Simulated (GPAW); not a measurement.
The system is Ru.

```xyz
2
Lattice="2.7058 0.0000 0.0000 -1.3529 2.3433 0.0000 0.0000 0.0000 4.2819" Properties=species:S:1:pos:R:3 pbc="T T T"
Ru    1.3529    0.7811    3.2114
Ru    0.0000    1.5622    1.0705
```

- Program: GPAW 26.7.0
- Task: relaxation of cell and atoms
- Functional: MS2
- Potentials or basis: GPAW PAW data sets (gpaw-data 1.2.1)
- Cutoff: 600 eV
- Basis: pw
- k mesh: 8 × 8 × 5
- Occupations: fermi-dirac, width 0.05 eV
- Spin: no spin polarisation

At the start: pressure -5.9 GPa; volume 13.57 Å³/atom.

Question: How do energy, volume and symmetry change on relaxing?

Answer: Over 3 steps the energy falls by 4.1 meV/atom and the volume is 13.33 Å³/atom (-1.8 %); space group P6_3/mmc (No. 194, to 0.05 Å).

The path:
| step | energy change (eV) | largest force (eV/Å) | pressure (GPa) | volume (Å³) |
| --- | --- | --- | --- | --- |
| 1 | 0.0000 | 0.0001 | -5.90 | 27.15 |
| 2 | -0.0070 | 0.0000 | -2.40 | 26.86 |
| 3 | -0.0082 | 0.0000 | 0.07 | 26.67 |

Final structure:
```cif
data_structure
_symmetry_space_group_name_H-M 'P 1'
_symmetry_Int_Tables_number 1
_cell_length_a 2.6905
_cell_length_b 2.6905
_cell_length_c 4.2537
_cell_angle_alpha 90.000
_cell_angle_beta 90.000
_cell_angle_gamma 120.000
_cell_volume 26.67
loop_
_atom_site_label
_atom_site_type_symbol
_atom_site_fract_x
_atom_site_fract_y
_atom_site_fract_z
_atom_site_occupancy
Ru1 Ru 0.66667 0.33333 0.75000 1
Ru2 Ru 0.33333 0.66667 0.25000 1
```

Caveat: the real-space grid changes only in steps as the cell moves; the PAW data sets were made with another functional, which shifts forces and pressure a little.

Cost: the MS2 cell relaxation behind this (2 atoms in its input) needed 1.7 min (wall time) on one thread of Intel Xeon 6975P-C (Granite Rapids). The host was shared with other jobs, which can slow a run.
